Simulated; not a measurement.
**Band structure of LiRhO2**

```
Li Rh O
1.0
     1.51000    0.87180    4.76667
    -1.51000    0.87180    4.76667
     0.00000   -1.74360    4.76667
Li Rh O
1 1 2
Direct
  0.50000 0.50000 0.50000
  0.00000 0.00000 0.00000
  0.25000 0.25000 0.25000
  0.75000 0.75000 0.75000
```

Atoms are numbered in the order listed.

Conventional cell: a = 3.020 Å, b = 3.020 Å, c = 14.300 Å, α = 90.00°, β = 90.00°, γ = 120.00°. Li (atom 1) has 6 O at 2.11 Å as nearest neighbours. Rh (atom 2) is surrounded by 6 O at 2.11 Å. Around O (atom 3) lie 3 Li at 2.11 Å and 3 Rh at 2.11 Å.

The cell comes from COD entry 1008161, which wasn't checked; take it as a given geometry. Its inner coordinates are ideal values, not refined ones.

Method: DFT, PBE, all-electron LAPW, scalar-relativistic.

Settings: a Γ-centred 14×14×14 k mesh, Fermi–Dirac smearing of 0.08 eV, basis error target 1 meV/atom, no spin polarisation.

Points in fractions of the reciprocal vectors of this cell: Γ (0, 0, 0), T (0.5, 0.5, 0.5), H2 (0.811, 0.189, 0.5), H0 (0.5, -0.189, 0.189), L (0.5, 0, 0), S0 (0.344, -0.344, 0), S2 (0.656, 0, 0.344), F (0.5, 0, 0.5). The path joins them by straight lines in the order Γ–T–H2–H0–L–Γ–S0–S2–F; legs that retrace an earlier one aren't tabulated. Energies are in eV from the top of the valence band.

(1) Metal or insulator at this level of theory?

(2) Tabulate bands 23 to 29, counted from the lowest band of the run, along the path.

Answers

(1) An insulator or semiconductor: gap 1.18 eV.

(2) 
| k (1/Å) | point | band 23 | band 24 | band 25 | band 26 | band 27 | band 28 | band 29 |
| --- | --- | --- | --- | --- | --- | --- | --- | --- |
| 0.00 | Γ | -2.26 | -1.68 | -1.68 | -0.62 | 1.88 | 1.88 | 4.02 |
| 0.09 |  | -2.35 | -1.67 | -1.67 | -0.61 | 1.88 | 1.88 | 4.07 |
| 0.19 |  | -2.52 | -1.67 | -1.67 | -0.59 | 1.88 | 1.88 | 4.21 |
| 0.28 |  | -2.55 | -1.67 | -1.67 | -0.57 | 1.89 | 1.89 | 4.42 |
| 0.38 |  | -2.58 | -1.66 | -1.66 | -0.57 | 1.89 | 1.89 | 4.65 |
| 0.47 |  | -2.61 | -1.66 | -1.66 | -0.58 | 1.90 | 1.90 | 4.87 |
| 0.56 |  | -2.63 | -1.66 | -1.66 | -0.59 | 1.90 | 1.90 | 5.02 |
| 0.66 | T | -2.64 | -1.66 | -1.66 | -0.59 | 1.90 | 1.90 | 5.08 |
| 0.84 |  | -2.89 | -1.49 | -1.48 | -0.49 | 1.76 | 1.90 | 5.30 |
| 1.03 |  | -3.32 | -1.34 | -1.21 | -0.28 | 1.49 | 1.86 | 5.91 |
| 1.21 |  | -3.01 | -1.28 | -1.01 | -0.13 | 1.32 | 1.79 | 6.73 |
| 1.40 |  | -2.89 | -1.23 | -0.87 | -0.10 | 1.37 | 1.73 | 7.60 |
| 1.58 |  | -3.01 | -1.15 | -0.72 | -0.19 | 1.55 | 1.74 | 8.46 |
| 1.77 |  | -3.27 | -1.08 | -0.56 | -0.28 | 1.72 | 1.80 | 9.35 |
| 1.95 | H2 | -3.57 | -1.00 | -0.43 | -0.31 | 1.81 | 1.87 | 9.87 |
| 2.02 |  | -3.60 | -1.00 | -0.42 | -0.32 | 1.81 | 1.88 | 9.83 |
| 2.09 |  | -3.62 | -0.99 | -0.40 | -0.33 | 1.83 | 1.87 | 9.78 |
| 2.15 |  | -3.63 | -0.99 | -0.39 | -0.33 | 1.85 | 1.86 | 9.75 |
| 2.22 |  | -3.63 | -0.99 | -0.39 | -0.33 | 1.85 | 1.86 | 9.75 |
| 2.29 |  | -3.62 | -0.99 | -0.40 | -0.33 | 1.83 | 1.87 | 9.78 |
| 2.35 |  | -3.60 | -1.00 | -0.42 | -0.32 | 1.81 | 1.88 | 9.83 |
| 2.42 | H0 | -3.57 | -1.00 | -0.43 | -0.31 | 1.81 | 1.87 | 9.87 |
| 2.53 |  | -3.77 | -0.96 | -0.37 | -0.33 | 1.82 | 1.90 | 10.01 |
| 2.65 |  | -3.97 | -0.96 | -0.34 | -0.31 | 1.82 | 1.92 | 10.13 |
| 2.76 |  | -4.13 | -1.05 | -0.34 | -0.25 | 1.82 | 1.91 | 10.03 |
| 2.87 |  | -3.96 | -1.22 | -0.36 | -0.16 | 1.84 | 1.87 | 9.65 |
| 2.98 |  | -3.65 | -1.43 | -0.41 | -0.08 | 1.82 | 1.87 | 9.26 |
| 3.10 |  | -3.29 | -1.65 | -0.44 | -0.02 | 1.78 | 1.91 | 8.99 |
| 3.21 | L | -3.13 | -1.75 | -0.46 | 0.00 | 1.76 | 1.92 | 8.89 |
| 3.38 |  | -3.18 | -1.71 | -0.45 | 0.00 | 1.73 | 1.90 | 8.42 |
| 3.56 |  | -3.31 | -1.61 | -0.46 | -0.04 | 1.65 | 1.85 | 7.63 |
| 3.73 |  | -3.16 | -1.50 | -0.53 | -0.15 | 1.55 | 1.80 | 6.71 |
| 3.91 |  | -2.72 | -1.42 | -0.73 | -0.32 | 1.49 | 1.79 | 5.74 |
| 4.08 |  | -2.40 | -1.41 | -1.05 | -0.48 | 1.56 | 1.82 | 4.87 |
| 4.25 |  | -2.29 | -1.53 | -1.44 | -0.58 | 1.76 | 1.86 | 4.25 |
| 4.43 | Γ | -2.26 | -1.68 | -1.68 | -0.62 | 1.88 | 1.88 | 4.02 |
| 4.63 |  | -2.27 | -1.43 | -1.42 | -0.57 | 1.73 | 1.84 | 4.33 |
| 4.84 |  | -2.44 | -1.22 | -1.03 | -0.44 | 1.60 | 1.73 | 5.12 |
| 5.04 |  | -2.93 | -1.13 | -0.72 | -0.27 | 1.59 | 1.78 | 6.13 |
| 5.25 |  | -3.56 | -1.06 | -0.50 | -0.19 | 1.53 | 2.09 | 7.18 |
| 5.45 |  | -4.13 | -0.98 | -0.37 | -0.23 | 1.57 | 2.23 | 8.29 |
| 5.66 |  | -4.10 | -0.95 | -0.33 | -0.32 | 1.69 | 2.10 | 9.51 |
| 5.86 | S0 | -3.63 | -0.99 | -0.39 | -0.33 | 1.85 | 1.86 | 9.74 |
| 5.93 |  | -3.65 | -0.98 | -0.39 | -0.33 | 1.84 | 1.87 | 9.81 |
| 5.99 |  | -3.68 | -0.98 | -0.39 | -0.33 | 1.82 | 1.89 | 9.88 |
| 6.05 |  | -3.69 | -0.97 | -0.39 | -0.32 | 1.82 | 1.89 | 9.94 |
| 6.12 |  | -3.69 | -0.97 | -0.39 | -0.32 | 1.82 | 1.89 | 9.94 |
| 6.18 |  | -3.68 | -0.98 | -0.39 | -0.33 | 1.82 | 1.89 | 9.88 |
| 6.24 |  | -3.65 | -0.98 | -0.39 | -0.33 | 1.84 | 1.87 | 9.81 |
| 6.31 | S2 | -3.63 | -0.99 | -0.39 | -0.33 | 1.85 | 1.86 | 9.74 |
| 6.40 |  | -3.43 | -1.07 | -0.37 | -0.37 | 1.78 | 1.95 | 9.21 |
| 6.49 |  | -3.29 | -1.21 | -0.41 | -0.31 | 1.78 | 2.04 | 8.64 |
| 6.59 |  | -3.22 | -1.40 | -0.45 | -0.24 | 1.84 | 2.12 | 8.09 |
| 6.68 |  | -3.21 | -1.63 | -0.47 | -0.16 | 1.95 | 2.19 | 7.58 |
| 6.77 |  | -3.26 | -1.88 | -0.47 | -0.10 | 2.08 | 2.25 | 7.17 |
| 6.86 |  | -3.31 | -2.10 | -0.46 | -0.06 | 2.19 | 2.28 | 6.89 |
| 6.96 | F | -3.33 | -2.19 | -0.46 | -0.05 | 2.23 | 2.29 | 6.79 |

Run time: the run behind this (4 atoms in its input) took 3.3 min of wall time on one thread of Arm Neoverse V1, with a peak memory of 1.8 GiB. Command: `dft run input.yaml --threads 1 --pin off --max-ram 3072MiB --backend cpu --events-out ev --progress --plain --runs-dir out`. The host was shared, so the time is rough. The program was a development build.
